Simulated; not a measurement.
Zn:

```
Zn
1.0
     2.67000    0.00000    0.00000
    -1.33500    2.31229    0.00000
     0.00000    0.00000    4.96600
Zn
2
Direct
  0.66667 0.33333 0.75000
  0.33333 0.66667 0.25000
```

Base run:

- Program: an electronic-structure code
- Functional: PBEsol
- Potentials or basis: all-electron LAPW, scalar-relativistic
- Cutoff: 264 eV (chosen from the basis error)
- Basis error allowed: 0.001 eV/atom
- k mesh: 11 × 11 × 6
- Occupations: fermi-dirac, width 0.05 eV
- Spin: no spin polarisation

Its results: pressure -5.6 GPa.

**Question.** After a change of settings the same cell gave: pressure -4.7 GPa. Which change was it?
A. functional from PBEsol to r2SCAN
B. functional from PBEsol to LDA
C. functional from PBEsol to PBE

**Answer.** A.

Timing: 4 timed runs behind this (inputs of 2 atoms) took 18 to 21 s of wall time each, on one thread of Arm Neoverse V2. The hosts were shared with other jobs. The program was a development build.
